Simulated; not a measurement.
# MgRh2O4: field gradients at two levels of theory

Cell: an entry of the Crystallography Open Database (COD), ions relaxed with PBE at fixed cell.

```xyz
14
Lattice="0.0000 4.2650 4.2650 4.2650 0.0000 4.2650 4.2650 4.2650 0.0000" Properties=species:S:1:pos:R:3 pbc="T T T"
Mg    4.2650    4.2650    4.2650
Mg    6.3975    6.3975    6.3975
Rh    1.0662    1.0662    1.0662
Rh    1.0662    3.1987    3.1987
Rh    3.1987    3.1987    1.0662
Rh    3.1987    1.0662    3.1987
O     7.5463    7.5463    7.5463
O     3.1162    5.4138    5.4138
O     5.2487    5.2487    7.5463
O     5.4138    3.1162    5.4138
O     7.5463    5.2487    5.2487
O     3.1162    3.1162    3.1162
O     5.2487    7.5463    5.2487
O     5.4138    5.4138    3.1162
```

Atom numbers follow the list; atoms alike are taken as one site, whose name carries the number of the first.

First run. Computed with an electronic-structure code: DFT, PBE, plane waves and PAW, scalar-relativistic, 420 eV cutoff, Γ-centred 4×4×4 k-points, Fermi–Dirac smearing 0.02 eV.

```csv
site,atom,V_zz (10²¹ V/m²),η
Rh,3,-3.02,0.00
O,7,-1.90,0.00
```

Second run. The same atoms and settings, except that the functional is r2SCAN and the cutoff is 500 eV.

Task: What does the second run give?

Result: 

| site | atom | V_zz | η | change of V_zz |
| --- | --- | --- | --- | --- |
| Rh | 3 | -2.64 | 0.00 | +0.38 |
| O | 7 | -2.04 | 0.00 | -0.14 |

The largest change of V_zz is on Rh, from -3.02 to -2.64. In per cent, |V_zz| changes by -13 on Rh, +7 on O (all sites that start above 0.5). Sites without a gradient aren't listed.

With these PAW files V_zz is typically within 2 to 3 % of all-electron values, but misses above 10 % occur on Rh.
For the first run: At this cell the PBE pressure is 6 GPa, so with PBE the cell would grow if it were relaxed. Without spin–orbit coupling (the program notes it for Rh) the gradients can shift by some per cent, and by up to a factor of two, as the program warns.
For the second run: Without spin–orbit coupling (the program notes it for Rh) the gradients can shift by some per cent, and by up to a factor of two, as the program warns.

Time and hardware: of two timed runs behind this (inputs of 14 atoms), the shorter needed 21 s of wall time and the longer 24 s, on one thread of Intel Xeon Platinum 8259CL (Skylake/Cascade Lake). Launch command: `dft run input.yaml --threads 1 --pin off --max-ram 2560MiB --backend cpu --events-out ev --progress --plain --runs-dir out`. The hosts were shared, so the times are rough. The program was a development build.
